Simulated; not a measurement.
# A series in volume scale on PbS

All results are calculated. Free energy against uniform scaling of the volume at fixed shape and fractions; periodic cell, basis, potentials, k mesh and filling as listed.

The cell before it is scaled or strained (space group P-6m2, No. 187):
```
cell vectors (Å)
   4.0897     0.0000     0.0000
  -2.0448     3.5418     0.0000
   0.0000     0.0000     3.7882
atoms (fractions of the cell vectors)
Pb  0.00000  0.00000  0.00000
S   0.66667  0.33333  0.50000
```

Settings of every row: functional LDA; dispersion none; potentials PAW; wave cutoff 462.59 eV; density cutoff 1850.4 eV; k mesh 6x6x6; k shift 0x0x0; occupations fermi dirac; smearing width 0.1 eV; spin none.

Limits: coarse k mesh, up to 40 meV an atom off; minimum outside the range; no spin-orbit coupling, which can matter with elements this heavy; the cell comes from a prototype or a list of computed structures and needn't be the stable phase.

| row | volume scale | V (Å³/atom) | energy above lowest point (meV/atom) |
| --- | --- | --- | --- |
| 1 | 0.94 | 25.79 | 0 |
| 2 | 0.96 | 26.338 | 7 |
| 3 | 0.98 | 26.887 | 17.7 |
| 4 | 1 | 27.436 | 31.7 |
| 5 | 1.02 | 27.985 | ? |
| 6 | 1.04 | 28.533 | 68 |
| 7 | 1.06 | 29.082 | 89.8 |

Question: what energy above lowest point should row 5 give?

Worked fit of energy above lowest point. Take u = (V_r/V)^(2/3) − 1 with V_r = 27.162 Å³ an atom, which is twice the finite (Eulerian) strain; such expansions in the strain, on which the Birch-Murnaghan equation of state is built, carry the rest volume and the bulk modulus. The shown rows have u = 0.03516, 0.02075, 0.00681, -0.00667, -0.0323, -0.04451. Least squares give energy above lowest point = 24.32 − 1036.2 × u + 9777 × u² meV/atom; a straight line predicts inner rows, each left out in turn, worse (root mean square 6.1 against 0.04 meV/atom). All shown rows lie on it to the printed digit. The withheld row has u = -0.0197, so the fit gives 24.32 − 1036.2 × (-0.0197) + 9777 × (-0.0197)² = 48.5 meV/atom.

The calculation gave 48.6 meV/atom. The fit lies 0.1 meV/atom (0.11 % of the column's range) below it, one unit of the last digit.

Timing: 7 timed runs behind this (inputs of 2 atoms) needed 2.1 to 2.3 s of wall time each (median 2.3 s), on one thread of Intel Xeon Platinum 8259CL (Skylake/Cascade Lake). The hosts were shared with other jobs. The program was a development build.
